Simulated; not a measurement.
(001) slab cut from the bulk of Si2W, 15 Å of vacuum:

```yaml
crystal:
  lattice:
    - [3.22900, 0.00000, 0.00000]
    - [0.00000, 3.22900, 0.00000]
    - [0.00000, 0.00000, 24.19749]
  atoms:
    - { symbol: Si, position: [0.50000, 0.50000, 0.30995] }
    - { symbol: Si, position: [0.00000, 0.00000, 0.36494] }
    - { symbol: W, position: [0.50000, 0.50000, 0.41872] }
    - { symbol: Si, position: [0.00000, 0.00000, 0.47250] }
    - { symbol: Si, position: [0.50000, 0.50000, 0.52750] }
    - { symbol: W, position: [0.00000, 0.00000, 0.58128] }
    - { symbol: Si, position: [0.50000, 0.50000, 0.63506] }
    - { symbol: Si, position: [0.00000, 0.00000, 0.69005] }
```

These are results of an electronic-structure code, DFT PBE, scalar-relativistic, plane waves, PAW, not measurements. Settings: cutoff 420 eV, Γ-centred mesh 11×11×1 on the computed 8-atom cell, Gaussian smearing of 0.10 eV; no spin polarisation. A dipole correction removes the field between periodic images along c.

This base run converges in 7 iterations with a largest force of 0.469 eV/Å and a work function of 5.15 eV on the top face.

One setting at a time is then changed, some of them on purpose to poor values; changes count from the base run, energies are extrapolated to zero smearing, atoms stay where they are, and risky runs are capped at 50 to 100 iterations. The slab isn't stoichiometric (Si3W).

Question: What happens with k mesh 1×1×1?

Answer: It converges in 25 iterations; ΔE (meV/atom) +2489.3, Δφ top (eV) -0.11, largest force (eV/Å) 4.054, largest change of a force (eV/Å) 3.953.

Question: What happens with occupations gaussian 1.5 eV?

Answer: It converges in 6 iterations; ΔE (meV/atom) -6.0, Δφ top (eV) -0.24, largest force (eV/Å) 0.847, largest change of a force (eV/Å) 0.588.

Question: What happens with cutoff 360 eV?

Answer: It converges in 8 iterations; ΔE (meV/atom) +2.0, Δφ top (eV) 0.00, largest force (eV/Å) 0.471, largest change of a force (eV/Å) 0.002.

Question: What happens with field of 4.0 V/Å along c?

Answer: It converges in 11 iterations; ΔE (meV/atom) -680.1, largest force (eV/Å) 0.543, largest change of a force (eV/Å) 0.579. The vacuum level falls under the Fermi level and electrons spill into the vacuum, so these numbers aren't the slab's own response.

Question: What happens with k mesh 1×11×1?

Answer: It converges in 13 iterations; ΔE (meV/atom) +750.5, Δφ top (eV) -0.92, largest force (eV/Å) 1.130, largest change of a force (eV/Å) 1.600.

Spin-orbit coupling is left out, which matters for the bands of heavy elements. In some of the runs (field 4.0) charge leaks into the vacuum, so their work functions can be off.

Cost: 10 runs of about 3.9 core-minutes in all, on Intel Xeon Platinum 8259CL (Skylake/Cascade Lake) (shared hosts).